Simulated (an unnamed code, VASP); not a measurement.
# Two plane-wave programs on Al2Ru

Contents of INCAR:

```
ALGO = Normal ; EDIFF = 1E-7
ENCUT = 520 ; GGA = PE
ISIF = 2 ; ISMEAR = -1
LASPH = T ; LCHARG = F
LREAL = F ; LWAVE = F
NBANDS = 17 ; NELM = 60
PREC = Accurate ; SIGMA = 0.05
```

Contents of KPOINTS:

```
k-points
0
Gamma
  12 12 12
```

The input POSCAR:

```
Al2Ru
1.0
   -1.5809558382      1.5809558382      4.2773620346
    1.5809558382     -1.5809558382      4.2773620346
    1.5809558382      1.5809558382     -4.2773620346
Ru Al
1 2
Direct
    0.0000000000      0.0000000000      0.0000000000
    0.3407978100      0.3407978100      0.0000000000
    0.6592021900      0.6592021900      0.0000000000
```

The input input.yaml:

```yaml
crystal:
  lattice:
    - [-1.5809558382, 1.5809558382, 4.2773620346]
    - [1.5809558382, -1.5809558382, 4.2773620346]
    - [1.5809558382, 1.5809558382, -4.2773620346]
  atoms:
    - { symbol: Ru, position: [0.0, 0.0, 0.0] }
    - { symbol: Al, position: [0.34079781, 0.34079781, 0.0] }
    - { symbol: Al, position: [0.65920219, 0.65920219, 0.0] }
hamiltonian:
  xc: pbe
  pseudopotentials: { kind: paw }
kpoints:
  mp_grid: { grid: [12, 12, 12] }
scf:
  occupations: { method: fermi_dirac, width: 0.05 }
output:
  forces: true
  stress: true
  eigenvalues: true
```

Change from the starting cell: volume scaled by 1.04.

Alike in both runs: task single point; functional PBE; k mesh 12 × 12 × 12; occupations fermi-dirac, width 0.05 eV; no spin polarisation.

|  | VASP | unnamed code |
| --- | --- | --- |
| version | VASP 6.6.1 | unnamed code |
| potentials or method | VASP PAW PBE potentials, release 64 (Ru_pv, Al) | unnamed-code PAW |
| plane-wave cutoff (eV) | 520 | 420 |
| valence electrons in the cell | 20 | 22 |

The unnamed code gave:

| Quantity | Value |
| --- | --- |
| gap on the k mesh at the Fermi level (eV) | none |
| pressure (GPa) | -2.8 |
| largest component of the traceless stress (GPa) | 0.76 |
| rms of the force components (eV/Å) | 0.033 |

Task: Which values does VASP return?

Result: gap on the k mesh at the Fermi level (eV): none; pressure (GPa): -2.9; largest component of the traceless stress (GPa): 0.77; rms of the force components (eV/Å): 0.032.

Atom by atom the forces differ by 0.001 eV/Å (rms over components). A gap of «none» marks a metal or a gap that the smearing closes. The two sets of potentials don't hold the same shells in valence.

Cost of the runs:

|  | VASP | unnamed code |
| --- | --- | --- |
| wall time | not given | 2.9 s |
| run on | 1 core | 2 threads |
| processor | Intel Xeon Platinum 8375C (Ice Lake) | Intel Xeon at 2.7 GHz |
| launch command | `mpirun -np 1 vasp_std > vasp.out` | `dft run input.yaml --threads 2 --pin off --max-ram 5120MiB --backend cpu --events-out ev --progress --plain --runs-dir out` |

Each time is that of a single run on a host shared with other jobs, which can slow it. A run may also have computed things that aren't shown. The unnamed code was a development build. These times show the scale of the cost.
